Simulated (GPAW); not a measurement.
The system is BeSe.

```
CELL_PARAMETERS angstrom
0.00000 2.53500 2.53500
2.53500 0.00000 2.53500
2.53500 2.53500 0.00000
ATOMIC_POSITIONS crystal
Se 0.75000 0.75000 0.75000
Be 0.00000 0.00000 0.00000
```

Base run:

* Program: GPAW 26.7.0
* Functional: RPBE
* Potentials or basis: the program's PAW data sets (release 1.2.1) made for this functional
* Cutoff: 650 eV
* Basis: pw
* k mesh: 7 × 7 × 7
* Occupations: fermi-dirac, width 0.001 eV
* Spin: no spin polarisation

Its results: band gap on the k mesh 2.76 eV, indirect (least direct gap 4.84 eV); electronic dielectric tensor (diagonal) 5.47.

Task: The run is repeated on the same cell with these changes: functional from RPBE to GLLB-SC. What comes out?

Result: Band gap on the k mesh, kohn-sham part alone 2.96 eV, indirect (least direct gap 5.06 eV); electronic dielectric tensor (diagonal) 5.21.

Caveats: the long-wavelength limit can be off by a per cent or two; an odd mesh through Γ misses points on the zone boundary, where band edges often lie; a model potential gives levels but no total energy (some runs); response on these states lacks terms of the Hamiltonian (some runs).

Timing: of two timed runs behind this (inputs of 2 atoms), the shorter took 9 min of wall time and the longer 11 min, on one thread of Intel Xeon at 2.5 GHz (Skylake/Cascade Lake). The hosts were shared with other jobs.
